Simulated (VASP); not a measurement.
# CuO (Tenorite) (C2/c) in VASP: notebook

Aim: see how the results for CuO (Tenorite) move with the level of theory and the settings. Levels: PBEsol, PBE. Tasks: relaxation of cell and atoms, single point.

Everything below comes from runs of VASP 6.6.1. Logs are shortened: lines on timing, memory, paths and dates and some standing lists are left out, and cuts for length are marked.

**1. Starting point**

The structure is monoclinic, space group C2/c (No. 15). The conventional cell has a = 4.684 Å, b = 3.423 Å, c = 5.129 Å, α = 90.00°, β = 99.54°, γ = 90.00°. Cu (site symmetry -1) is surrounded by 4 O at 1.95 to 1.96 Å. O (site symmetry 2) is surrounded by 4 Cu at 1.95 to 1.96 Å.

**2. Relaxation of cell and atoms, PBEsol**

File INCAR:

```
SYSTEM = CuO
PREC = Accurate
ENCUT = 600
EDIFF = 1E-7
ISMEAR = -1
SIGMA = 0.05
LREAL = .False.
LASPH = .True.
NELM = 60
ALGO = Normal
ISIF = 3
LWAVE = .False.
LCHARG = .False.
GGA = PS
IBRION = 2
NSW = 60
EDIFFG = -0.01
KPAR = 2
```

File KPOINTS:

```
Automatic mesh
0
Gamma
  8 8 4
  0 0 0
```

File POSCAR:

```
CuO
1.0
    2.3418500000     -1.7113000000      0.0000000000
    2.3418500000      1.7113000000      0.0000000000
   -0.8500274268      0.0000000000      5.0578693947
Cu O
2 2
Direct
    0.5000000000      0.0000000000      0.5000000000
    0.0000000000      0.5000000000      0.0000000000
    0.4184000000      0.5816000000      0.7500000000
    0.5816000000      0.4184000000      0.2500000000
```

Potentials or basis: VASP PAW PBE potentials, release 64 (Cu, O).

Started as:

```bash
$ cat potpaw_PBE.64/Cu/POTCAR potpaw_PBE.64/O/POTCAR > POTCAR
$ mpirun -np 2 vasp_std > vasp.out
```

OUTCAR:

```text
SYSTEM = CuO
   PREC = Accurate
   ENCUT = 600
   EDIFF = 1E-7
   ISMEAR = -1
   LREAL = .False.
   LASPH = .True.
   NELM = 60
   ISIF = 3
   GGA = PS
   IBRION = 2
   NSW = 60
   EDIFFG = -0.01

 ion  position               nearest neighbor table
   1  0.500  0.000  0.500-   3 1.95   4 1.95   4 1.96   3 1.96
   2  0.000  0.500  0.000-   4 1.95   3 1.95   4 1.96   3 1.96
   3  0.418  0.582  0.750-   2 1.95   1 1.95   2 1.96   1 1.96
   4  0.582  0.418  0.250-   1 1.95   2 1.95   2 1.96   1 1.96

  LATTYP: Found a base centered monoclinic cell.
 ALAT       =     4.6837000000
 B/A-ratio  =     0.7307470589
 C/A-ratio  =     1.0950317057
 COS(beta)  =    -0.1657361228

  Lattice vectors:

 A1 = (   2.3418500000,  -1.7113000000,   0.0000000000)
 A2 = (   2.3418500000,   1.7113000000,   0.0000000000)
 A3 = (  -0.8500274268,   0.0000000000,   5.0578693947)

Analysis of symmetry for initial positions (statically):
=====================================================================
 Subroutine PRICEL returns:
 Original cell was already a primitive cell.

 Routine SETGRP: Setting up the symmetry group for a
 base centered monoclinic supercell.

 Subroutine GETGRP returns: Found  4 space group operations
 (whereof  2 operations were pure point group operations)
 out of a pool of  4 trial point group operations.

The static configuration has the point symmetry S_2 .
 The point group associated with its full space group is C_2h.

Analysis of symmetry for dynamics (positions and initial velocities):
=====================================================================
 Subroutine PRICEL returns:
 Original cell was already a primitive cell.

 Routine SETGRP: Setting up the symmetry group for a
 base centered monoclinic supercell.

 Subroutine GETGRP returns: Found  4 space group operations
 (whereof  2 operations were pure point group operations)
 out of a pool of  4 trial point group operations.

The dynamic configuration has the point symmetry S_2 .
 The point group associated with its full space group is C_2h.

 Subroutine INISYM returns: Found  4 space group operations
 (whereof  2 operations are pure point group operations),
 and found     1 'primitive' translations

----------------------------------------------------------------------------------------

                                     Primitive cell

  volume of cell :      40.5399

  direct lattice vectors                    reciprocal lattice vectors
     2.341850000 -1.711300000  0.000000000     0.213506416 -0.292175539  0.035881968
     2.341850000  1.711300000  0.000000000     0.213506416  0.292175539  0.035881968
    -0.850027427  0.000000000  5.057869395     0.000000000  0.000000000  0.197711709

  length of vectors
     2.900484289  2.900484289  5.128800000     0.363646877  0.363646877  0.197711709

  position of ions in fractional coordinates (direct lattice)
     0.500000000  0.000000000  0.500000000
     0.000000000  0.500000000  0.000000000
     0.418400000  0.581600000  0.750000000
     0.581600000  0.418400000  0.250000000

  ion indices of the primitive-cell ions
   primitive index   ion index
                 1           1
                 2           2
                 3           3
                 4           4

----------------------------------------------------------------------------------------

 KPOINTS: Automatic mesh

Automatic generation of k-mesh.
 Grid dimensions read from file:
 generate k-points for:    8    8    4

 Generating k-lattice:

  Cartesian coordinates                     Fractional coordinates (reciprocal lattice)
     0.026688302 -0.036521942  0.004485246     0.125000000  0.000000000  0.000000000
     0.026688302  0.036521942  0.004485246     0.000000000  0.125000000  0.000000000
     0.000000000  0.000000000  0.049427927     0.000000000  0.000000000  0.250000000

  Length of vectors
     0.045455860  0.045455860  0.049427927

  Shift w.r.t. Gamma in fractional coordinates (k-lattice)
     0.000000000  0.000000000  0.000000000

 Subroutine IBZKPT returns following result:
 ===========================================

 Found     78 irreducible k-points:

 Following reciprocal coordinates:
            Coordinates               Weight
  0.000000  0.000000  0.000000      1.000000
  0.125000 -0.000000 -0.000000      4.000000
  0.250000 -0.000000 -0.000000      4.000000
  0.375000 -0.000000 -0.000000      4.000000
  0.500000 -0.000000 -0.000000      2.000000
  0.125000  0.125000 -0.000000      2.000000
[... 16 lines left out ...]
  0.125000 -0.000000  0.250000      4.000000
  0.250000 -0.000000  0.250000      4.000000
 [... further k-points ...]
   k-points           NKPTS =     78   k-points in BZ     NKDIM =     78   number of bands    NBANDS=     21
   number of dos      NEDOS =    301   number of ions     NIONS =      4
   total plane-waves  NPLWV =  24192
   dimension x,y,z NGX =    24 NGY =   24 NGZ =   42
   dimension x,y,z NGXF=    48 NGYF=   48 NGZF=   84
   ions per type =               2   2
   NGX,Y,Z   is equivalent  to a cutoff of  13.76, 13.76, 13.61 a.u.
   NGXF,Y,Z  is equivalent  to a cutoff of  27.51, 27.51, 27.23 a.u.
 SYSTEM =  CuO
   PREC   = accura    normal or accurate (medium, high low for compatibility)
   ISTART =      0    job   : 0-new  1-cont  2-samecut
   ICHARG =      2    charge: 1-file 2-atom 10-const
   ISPIN  =      1    spin polarized calculation?
   LNONCOLLINEAR =      F non collinear calculations
   LSORBIT =      F    spin-orbit coupling
   LASPH  =      T    aspherical Exc in radial PAW
   ENCUT  =  600.0 eV  44.10 Ry    6.64 a.u.   5.79  5.79 10.24*2*pi/ulx,y,z
   NELM   =     60;   NELMIN=  2; NELMDL= -5     # of ELM steps
   EDIFF  = 0.1E-06   stopping-criterion for ELM
   LREAL  =      F    real-space projection
   EDIFFG = -.1E-01   stopping-criterion for IOM
   NSW    =     60    number of steps for IOM
   IBRION =      2    ionic relax: 0-MD 1-quasi-New 2-CG
   NFREE  =      1    steps in history (QN), initial steepest desc. (CG)
   ISIF   =      3    stress and relaxation
   ISYM   =      2    0-nonsym 1-usesym 2-fastsym
   POTIM  = 0.5000    time-step for ionic-motion
   TEBEG  =    0.0;   TEEND  =   0.0 temperature during run
   PSTRESS=    0.0 pullay stress
   NELECT =      34.0000    total number of electrons
   NUPDOWN=      -1.0000    fix difference up-down
   EMIN   =  10.00;   EMAX   =-10.00  energy-range for DOS
   EFERMI =   0.00;   METHOD = LEGACY
   ISMEAR =    -1;   SIGMA  =   0.05  broadening in eV -4-tet -1-fermi 0-gaus
   EFERMI_NEDOS =   21; number of points for ismear=-14 and -15
   IALGO  =     38    algorithm
   IMIX   =      4    mixing-type and parameters
     AMIX     =   0.40;   BMIX     =  1.00
     AMIX_MAG =   1.60;   BMIX_MAG =  1.00
  volume/ion in A,a.u.               =      10.13        68.39
  Fermi-wavevector in a.u.,A,eV,Ry     =   1.543856  2.917465 32.429379  2.383492
  Thomas-Fermi vector in A             =   2.649460
   LORBIT       =      0    0 simple, 1 ext, 2 COOP (PROOUT), +10 PAW based schemes
   GGA     = PS    functional components
   LHFCALC =     F    Hartree Fock is set to
   AEXX    =    0.0000 exact exchange contribution
   IVDW    =     0    specifies the selected vdW correction
   LEPSILON=     F    determine dielectric tensor
   LRPA    =     F    only Hartree local field effects (RPA)
 conjugate gradient relaxation of ions
 non-spin polarized calculation
  energy-cutoff  :      600.00
  volume of cell :       40.54
 maximum number of plane-waves:      1365
   NGX = 11   NGY = 11   NGZ = 21

--------------------------------------- Ionic step        1  -------------------------------------------

 number of electron      33.9999983 magnetization

 Free energy of the ion-electron system (eV)
  ---------------------------------------------------
  ext. energy  EPLUGINS =         0.00000000
  ---------------------------------------------------
  free energy    TOTEN  =       -21.35769597 eV

  energy without entropy =      -21.33999423  energy(sigma->0) =      -21.34884510

------------------------ aborting loop because EDIFF is reached ----------------------------------------

  FORCE on cell =-STRESS in cart. coord.  units (eV):
  Direction    XX          YY          ZZ          XY          YZ          ZX
  --------------------------------------------------------------------------------------
  -------------------------------------------------------------------------------------
  Total       -0.6390056      0.0047241     -0.9750126      0.0000000      0.0000000     -0.1250518
  in kB      -25.2541301      0.1867015    -38.5334587      0.0000000      0.0000000     -4.9421713
  external PRESSURE =     -21.2002958 kB  Pullay stress =       0.0000000 kB
[... 95 lines left out ...]
  FREE ENERGIE OF THE ION-ELECTRON SYSTEM (eV)
  ---------------------------------------------------
  free  energy   TOTEN  =       -21.3706406336 eV

  energy  without entropy=      -21.3532822235  energy(sigma->0) =      -21.36196143

[... ionic steps 4 to 30 ...]

--------------------------------------- Ionic step       31  -------------------------------------------

 number of electron      33.9999972 magnetization

------------------------ aborting loop because EDIFF is reached ----------------------------------------

  FORCE on cell =-STRESS in cart. coord.  units (eV):
  Direction    XX          YY          ZZ          XY          YZ          ZX
  --------------------------------------------------------------------------------------
  -------------------------------------------------------------------------------------
  Total        0.0349252      0.0531130      0.0026941      0.0000000      0.0000000     -0.0224226
  in kB        1.3122935      1.9956854      0.1012294      0.0000000      0.0000000     -0.8425154
  external PRESSURE =       1.1364027 kB  Pullay stress =       0.0000000 kB
[... 61 lines left out ...]
  energy  without entropy=      -21.4778396625  energy(sigma->0) =      -21.48486006

--------------------------------------- Ionic step       33  -------------------------------------------

 number of electron      33.9999973 magnetization

 Free energy of the ion-electron system (eV)
  ---------------------------------------------------
  ext. energy  EPLUGINS =         0.00000000
  ---------------------------------------------------
  free energy    TOTEN  =       -21.49192141 eV

  energy without entropy =      -21.47788935  energy(sigma->0) =      -21.48490538

 E-fermi :   5.2224     XC(G=0): -11.8071

 val. band max:        5.2220942660   @ k =   0.5000  -0.0000   0.2500
 cond. band min:       5.2459443211   @ k =  -0.1250  -0.1250   0.2500
 fundamental gap:      0.0238500551
 Fermi energy:         5.2224021953

 k-point     1 :       0.0000    0.0000    0.0000
  band No.  band energies     occupation
      1     -14.8488      2.00000
      2     -13.4381      2.00000
      3      -3.3287      2.00000
      4      -0.5370      2.00000
      5      -0.4156      2.00000
      6       1.2636      2.00000
[... 550 lines left out ...]
      5      -0.6027      2.00000
      6      -0.3911      2.00000
[... 13 lines left out ...]
     20      10.5297      0.00000
     21      14.2425      0.00000

 [... further k-points ...]

------------------------ aborting loop because EDIFF is reached ----------------------------------------

  FORCE on cell =-STRESS in cart. coord.  units (eV):
  Direction    XX          YY          ZZ          XY          YZ          ZX
  --------------------------------------------------------------------------------------
  -------------------------------------------------------------------------------------
  Total        0.0073087      0.0343825     -0.0065947      0.0000000      0.0000000     -0.0106893
  in kB        0.2744378      1.2910469     -0.2476298      0.0000000      0.0000000     -0.4013775
  external PRESSURE =       0.4392850 kB  Pullay stress =       0.0000000 kB
[... 19 lines left out ...]
  FREE ENERGIE OF THE ION-ELECTRON SYSTEM (eV)
  ---------------------------------------------------
  free  energy   TOTEN  =       -21.4919214119 eV

  energy  without entropy=      -21.4778893532  energy(sigma->0) =      -21.48490538

 reached required accuracy - stopping structural energy minimisation
```

It took 7.8 min on 2 MPI ranks of AMD EPYC 9R45 (Zen 5), shared host; peak memory 0.2 GiB.

What came out:

```yaml
Free_energy: -21.4919 eV
Relaxed_volume: 10.67 Å³/atom
Relaxed_cell: a = 2.892 Å, b = 2.892 Å, c = 5.111 Å, α = 90.22°, β = 90.22°, γ = 86.77°
Space_group_after_relaxing_to_0.05_Å: Cccm (No. 66)
Energy_gained_by_relaxing: 33.6 meV/atom
Ionic_steps: 33
Pressure_after_relaxing: 0.0 GPa
Largest_force_after_relaxing: 0.010 eV/Å
Band_gap_on_the_k_mesh: none (metal or under the smearing width)
```

Forces in eV/Å, atoms in the order of the input:
```
Cu   0.000  0.000  0.000
Cu   0.000  0.000  0.000
O    0.000 -0.010  0.000
O    0.000  0.010  0.000
```

Step by step:
| step | energy change (eV) | largest force (eV/Å) | pressure (GPa) | volume (Å³) |
| --- | --- | --- | --- | --- |
| 1 | 0.0000 | 0.3366 | -2.12 | 40.54 |
| 2 | -0.0128 | 0.1745 | 2.34 | 39.76 |
| 3 | -0.0129 | 0.1897 | 1.88 | 39.83 |
| 4 | -0.0242 | 0.1145 | 1.33 | 40.12 |
| 5 | -0.0345 | 0.0463 | 0.45 | 40.72 |
| 6 | -0.0463 | 0.0019 | -0.35 | 41.09 |
| 7 | -0.0703 | 0.1080 | -2.48 | 42.18 |
| 8 | -0.0739 | 0.2146 | -6.27 | 44.19 |
| 9 | -0.0792 | 0.1538 | -3.95 | 42.97 |
| 10 | -0.0863 | 0.1523 | -3.44 | 42.94 |
| 11 | -0.1030 | 0.1488 | -1.92 | 42.84 |
| 12 | -0.1145 | 0.1592 | 1.12 | 42.53 |
| 13 | -0.1203 | 0.1310 | 0.55 | 42.68 |
| 14 | -0.1258 | 0.0721 | -0.53 | 42.94 |
| 15 | -0.1261 | 0.0567 | -0.83 | 43.00 |
| 16 | -0.1284 | 0.0375 | -0.18 | 42.81 |
| 17 | -0.1296 | 0.0120 | 0.62 | 42.56 |
| 18 | -0.1306 | 0.0114 | 0.03 | 42.66 |
| 19 | -0.1307 | 0.0118 | -0.31 | 42.71 |
| 20 | -0.1307 | 0.0110 | -0.24 | 42.70 |
| 21 | -0.1311 | 0.0161 | -0.10 | 42.66 |
| 22 | -0.1316 | 0.0245 | 0.15 | 42.59 |
| 23 | -0.1317 | 0.0419 | 0.61 | 42.45 |
| 24 | -0.1318 | 0.0351 | 0.45 | 42.51 |
| 25 | -0.1321 | 0.0352 | 0.30 | 42.55 |
| 26 | -0.1328 | 0.0360 | -0.08 | 42.64 |
| 27 | -0.1330 | 0.0376 | -0.81 | 42.83 |
| 28 | -0.1331 | 0.0373 | -0.51 | 42.75 |
| 29 | -0.1336 | 0.0314 | -0.34 | 42.72 |
| 30 | -0.1342 | 0.0179 | 0.06 | 42.65 |
| 31 | -0.1342 | 0.0150 | 0.11 | 42.64 |
| 32 | -0.1342 | 0.0146 | 0.16 | 42.64 |
| 33 | -0.1342 | 0.0096 | 0.04 | 42.67 |

Final structure:
```xyz
4
Lattice="2.0956 -1.9861 0.1581 2.0956 1.9861 0.1581 -0.4113 0.0000 5.0948" Properties=species:S:1:pos:R:3 pbc="T T T"
Cu    0.8421   -0.9931    2.6265
Cu    0.6365    0.9931    5.1739
O     1.7871    0.0074    3.9792
O     1.9928   -0.0074    1.4318
```

Caveat: the PAW data sets were made with another functional, which shifts forces and pressure a little; the run has no spin polarisation; semilocal functionals often make such compounds metallic where correlation or magnetic order opens a gap, which also shifts bond lengths. With open d or f shells a metallic result of PBEsol can be an artefact of self-interaction; +U or a hybrid may open a gap.

(Continued in part 2 of 2.)
